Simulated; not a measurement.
## Charge transition levels of the B on the Si site in Si, term by term

Method: DFT PBE, scalar-relativistic, plane waves, PAW. Settings: 420 eV cutoff, 2×2×2 k-mesh, Gaussian smearing of 0.01 eV, collinear spin in charge 0 alone.

Host crystal, relaxed:

```
Si
1.0
     0.00000    2.73505    2.73505
     2.73505    0.00000    2.73505
     2.73505    2.73505    0.00000
Si
2
Cartesian
  4.1026 4.1026 4.1026
  2.7350 2.7350 2.7350
```

The B on the Si site was set at (0.750, 0.750, 0.750) of the host cell, in a supercell of 16 sites (327 Å³), relaxed at fixed cell in each charge q, from a start with the atoms near it displaced at random. The host's Kohn–Sham gap is 0.61 eV and its static dielectric constant 13.0 (mean). For each charge: the supercell's free energy over the neutral one with q electrons exchanged at the valence band top, F(q) − F(0) + qE_v; the image-charge term; and the term that aligns the potential far from the defect with the host's.

```tsv
q	F(q) − F(0) + qE_v (eV)	image charge (eV)	alignment (eV)
+1	0.802	0.232	-0.554
0	0.000	0.000	0.000
-1	-0.294	0.232	0.256
```

Task: Add the terms and find the levels between neighbouring charges, ε(q/q′) = [A(q′) − A(q)]/(q − q′), with and without the two corrections.

Result: A(q): 0.480 eV for +1, 0.000 eV for 0, 0.194 eV for -1.
| level | corrected (eV over E_v) | uncorrected (eV) |
| --- | --- | --- |
| (+1/0) | -0.48 | -0.80 |
| (0/-1) | 0.19 | -0.29 |

As a check, a point charge in a simple cubic cell of this volume has q²αe²/(2εL) = 0.228 q² eV (e² = 14.40 eV Å, α = 2.837, L = 6.89 Å); the shape of the real cell can change it somewhat. The term grows as q², so it pushes donor levels down and acceptor levels up.

Task: Which of these charges is lowest with the Fermi level at the valence band top, at mid-gap and at the conduction band bottom?

Result: The line A(q) + qE_F that lies lowest gives the charge: 0 at E_F = 0.00 eV, -1 at E_F = 0.30 eV, -1 at E_F = 0.61 eV. (+1/0) falls outside this Kohn–Sham gap, so the change of charge isn't reached within it; the real gap is usually wider and may hold a localised level, while a level that comes from a carrier in the host's bands only marks the band edge and moves with it. In charge +1, 0 the cell has partly filled levels, from a carrier spread over the host's bands, a defect level that the small cell broadens into a band, or a degenerate defect level, so the levels beside it are doubtful. In charge +1 the extra carrier may sit in the host's bands, sampled away from their edge; a term of -0.48 eV would put the level beside it at that edge (it also undoes corrections that don't apply to a spread carrier) and isn't included above. Charges beyond those computed could lie lower near the band edges.

Task: The neutral defect forms at 1.09 eV with atoms taken from and returned to the elements. What are the formation energies at those three Fermi levels, and what share of sites would hold the defect at 1200 K with E_F at mid-gap, if the host still stood at that temperature?

Result: E_f = E_f(0) + A(q) + qE_F = 1.09, 0.98, 0.67 eV. In the dilute limit the share is exp(−E_f/k_BT) = exp(−0.979/0.1034) = 7.8×10⁻⁵, leaving out degeneracy and vibrational entropy. Both elements stand at their elemental potentials, a limit that the host or competing compounds often put out of reach. The small cell and the narrow Kohn–Sham gap leave errors of tenths of an eV or more, which change the share by orders of magnitude.

Cost: 4 runs of about 7.6 core-minutes in all, on Intel Xeon Processor @ 2.10GHz (Emerald Rapids) (shared hosts).